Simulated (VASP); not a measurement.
# FeAs2 (Lollingite): single point with LDA

FeAs2 (Lollingite):

```
CELL_PARAMETERS angstrom
5.30120 0.00000 0.00000
0.00000 5.98580 0.00000
0.00000 0.00000 2.88220
ATOMIC_POSITIONS crystal
As 0.32370 0.86240 0.50000
As 0.67630 0.13760 0.50000
As 0.82370 0.63760 0.00000
As 0.17630 0.36240 0.00000
Fe 0.50000 0.50000 0.50000
Fe 0.00000 0.00000 0.00000
```

```json
{"Program": "VASP 6.6.1", "Task": "single point", "Functional": "LDA", "Potentials or basis": "VASP PAW LDA potentials, release 64 (As, Fe)", "Cutoff": "520 eV", "k mesh": "5 × 5 × 9", "Occupations": "gaussian, width 0.05 eV", "Spin": "collinear spin, ferromagnetic start", "Starting moments": "[0.0, 0.0, 0.0, 0.0, 3.0, 3.0] μB", "Further INCAR settings": "ALGO = Fast; EDIFF = 1.00e-07"}
```

- Pressure: -8.7 GPa
- Largest force: 0.417 eV/Å
- Band gap on the k mesh: 0.24 eV, indirect (least direct gap 0.47 eV)
- Net moment: 0.00 μB per cell
- Valence electrons inside the program's atomic spheres: As 2.79; Fe 7.50

Forces in eV/Å, atoms in the order of the input:
```
As  -0.379 -0.173  0.000
As   0.379  0.173  0.000
As  -0.379  0.173  0.000
As   0.379 -0.173  0.000
Fe   0.000  0.000  0.000
Fe   0.000  0.000  0.000
```

Stress tensor (GPa, compression positive):
```
-9.19  0.00  0.00
 0.00 -9.02  0.00
 0.00  0.00 -8.00
```

Levels at points of the mesh, in eV from the valence-band top:
Spin up:
```csv
k point,band 15,band 16,band 17,band 18,band 19,band 20,band 21,band 22
"(0.00, 0.00, 0.00)",-0.56,-0.21,-0.15,-0.07,1.59,2.48,4.23,4.73
```
Spin down:
```tsv
k point	band 15	band 16	band 17	band 18	band 19	band 20	band 21	band 22
(0.00, 0.00, 0.00)	-0.56	-0.21	-0.16	-0.07	1.59	2.48	4.23	4.73
```

It took 6.9 min on 1 thread of AMD EPYC 7R43 64-Core Processor (Zen 3) (shared host), peak memory 0.25 GiB.

Caveat: the starting moments collapsed, and a magnetic state may lie lower; an odd mesh through Γ misses points on the zone boundary, where band edges often lie.
